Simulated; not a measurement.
CuNiAu:

```
CELL_PARAMETERS angstrom
2.74582 0.00000 0.00000
-1.37291 2.37795 0.00000
0.00000 0.00000 6.34098
ATOMIC_POSITIONS crystal
Au 0.33333 0.66667 0.99786
Cu 0.00000 0.00000 0.35092
Ni 0.66667 0.33333 0.65122
```

The cell comes from a database or a generator and needn't be the stable form of this composition.

Base run:

| Quantity | Value |
| --- | --- |
| Program | unnamed code |
| Functional | PBEsol |
| Potentials or basis | built-in PAW |
| Cutoff | 420 eV (not typed: the program's choice for these potentials) |
| k mesh | 9 × 9 × 4 |
| Occupations | fermi-dirac, width 0.05 eV |
| Spin | collinear spin, ferromagnetic start |
| Starting moments | [0.0, 0.9, 1.5] μB |
| Fixed moment | 2.4 μB |

Its results: pressure -1.7 GPa; site moments Au +0.34; Cu +0.37; Ni +1.36 μB; largest force 0.039 eV/Å.

Question: After a change of settings the same cell gave: pressure -5.5 GPa; site moments Au +0.09; Cu +0.12; Ni +0.91 μB; largest force 0.040 eV/Å. Which change was it?
A. fixed moment from 2.4 μB to 1.2 μB; moments at the start from [0.0, 0.9, 1.5] to [0.0, 0.45, 0.75]
B. fixed moment from 2.4 μB to 2 μB; moments at the start from [0.0, 0.9, 1.5] to [0.0, 0.75, 1.25]
C. fixed moment from 2.4 μB to 1.6 μB; moments at the start from [0.0, 0.9, 1.5] to [0.0, 0.6, 1.0]
D. fixed moment from 2.4 μB to 3.2 μB; moments at the start from [0.0, 0.9, 1.5] to [0.0, 1.2, 2.0]

Answer: A.

Caveats: the total moment is fixed, so each spin has its own Fermi level; the PAW data sets come from PBE, with cores solved anew for the run's functional, which leaves a small shift of forces and pressure; the thresholds are loose for stress.

Cost: 7 timed runs behind this (PBEsol single point; inputs of 3 atoms) took 18 to 25 s of wall time each (median 23 s), on 2 threads of Intel Xeon at 2.5 GHz (Skylake/Cascade Lake). Launch command: `dft run input.yaml --threads 2 --pin off --max-ram 5632MiB --backend cpu --events-out ev --progress --plain --runs-dir out`. The hosts were shared, and the program was a development build.
